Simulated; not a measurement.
The system is SrB6.

```
Sr B
1.0
     4.19000    0.00000    0.00000
     0.00000    4.19000    0.00000
     0.00000    0.00000    4.19000
Sr B
1 6
Direct
  0.00000 0.00000 0.00000
  0.50000 0.79300 0.50000
  0.50000 0.20700 0.50000
  0.79300 0.50000 0.50000
  0.20700 0.50000 0.50000
  0.50000 0.50000 0.79300
  0.50000 0.50000 0.20700
```

Base run:

* Program: an electronic-structure code
* Functional: LDA
* Potentials or basis: built-in PAW
* Cutoff: 420 eV
* Density cutoff: 1680 eV
* k mesh: 6 × 6 × 6
* Occupations: fixed
* Spin: no spin polarisation

Its results: band gap on the k mesh 0.07 eV, direct; pressure -4.7 GPa; largest force 0.724 eV/Å.

**Question.** The run is repeated on the same cell with these changes: functional from LDA to r2SCAN; cutoff from 420 eV to 500 eV; density cutoff from 1680 eV to 2000 eV; level from lda to r2scan. What comes out?

**Answer.** Band gap on the k mesh 0.27 eV, direct; pressure 1.1 GPa; largest force 0.862 eV/Å.

Caveats: the PAW data sets come from PBE, with cores solved anew for the run's functional, which leaves a small shift of forces and pressure.

Not every run made on this cell is shown here.

Wall time of the runs with 7 atoms in the input: LDA band structure, 1.3 s; r2SCAN band structure, 2.7 s. They ran on 2 threads of AMD EPYC 7R13 (Zen 3). Each time covers all that its run computed. The hosts were shared with other jobs. The program was a development build.
